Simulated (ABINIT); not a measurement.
Sn2Pt:

```xyz
3
Lattice="0.0000 3.2125 3.2125 3.2125 0.0000 3.2125 3.2125 3.2125 0.0000" Properties=species:S:1:pos:R:3 pbc="T T T"
Pt    0.0000    0.0000    0.0000
Sn    4.8187    4.8187    4.8187
Sn    1.6062    1.6062    1.6062
```

Base run:

```yaml
Program: ABINIT 10.8.3 (patched build)
Functional: PBE
Potentials_or_basis: JTH PAW PBE v2.0
Cutoff: 707 eV
k_mesh: 7 × 7 × 7
Occupations: fermi-dirac, width 0.05 eV
Spin: no spin polarisation
```

Its results: band gap on the k mesh none (metal or under the smearing width); pressure 6.0 GPa.

**Question.** The run is repeated on the same cell with these changes: functional from PBE to LDA. What comes out?

**Answer.** Band gap on the k mesh none (metal or under the smearing width); pressure -1.3 GPa.

LDA binds more tightly than PBE, so the same cell stands under less pressure.

Caveats: the PAW data sets were made with another functional, which shifts forces and pressure a little (some runs).

Wall time of the runs with 3 atoms in the input: LDA single point, 79 s; PBE single point, 84 s. They ran on one thread of Arm Neoverse V1. Launch command: `abinit run.abi > log 2>&1`. Each time covers all that its run computed. The hosts were shared, so the times are rough.
